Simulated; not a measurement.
HfPt, DFT, PBE, all-electron PAW with datasets made for the crystal, scalar-relativistic, run on 1 thread of Intel(R) Xeon(R) 6975P-C (Granite Rapids) on a shared host.

The geometry is COD entry 1522741, unchecked; take it as a test cell. The listed cell was then made from it by scaling, straining or moving an atom.

Command: `dft run input.yaml --threads 1 --pin off --max-ram 2048MiB --backend cpu --events-out ev --progress --plain --runs-dir out`

```yaml
crystal:
  lattice:
    - [3.1752436592, 0.0, 0.0]
    - [0.0, 3.1752436592, 0.0]
    - [0.0, 0.0, 3.1752436592]
  atoms:
    - { symbol: Hf, position: [0.0, 0.0, 0.0] }
    - { symbol: Pt, position: [0.5, 0.5, 0.5] }
kpoints:
  mp_grid: { grid: [11, 11, 11] }
scf:
  occupations: { method: fermi_dirac, width: 0.03 }
hamiltonian:
  xc: pbe
  pseudopotentials: { kind: all_electron, datasets: crystal }
output:
  forces: true
  stress: true
  eigenvalues: true
  efg: { contact_densities: true }
```

Problem. How large is the problem that the program sets up?

Solution. 56 irreducible k-points, 587 plane waves at Γ, 24 bands.

Problem. Estimate the wall time and the peak memory.

Solution. 14 s of wall time for 9 SCF iterations, with a peak of 0.86 GiB. Times on shared machines scatter by tens of per cent.

Problem. And the same cell and mesh by all-electron LAPW, asked for forces, stress, eigenvalues, on the same hardware?

Solution. 17 s, peak memory 0.48 GiB.

Problem. And the same cell and mesh by frozen-core PAW, asked for forces, stress, eigenvalues, efg, write_density, write_potential, elf, on the same hardware?

Solution. 3.8 s, peak memory 0.47 GiB.
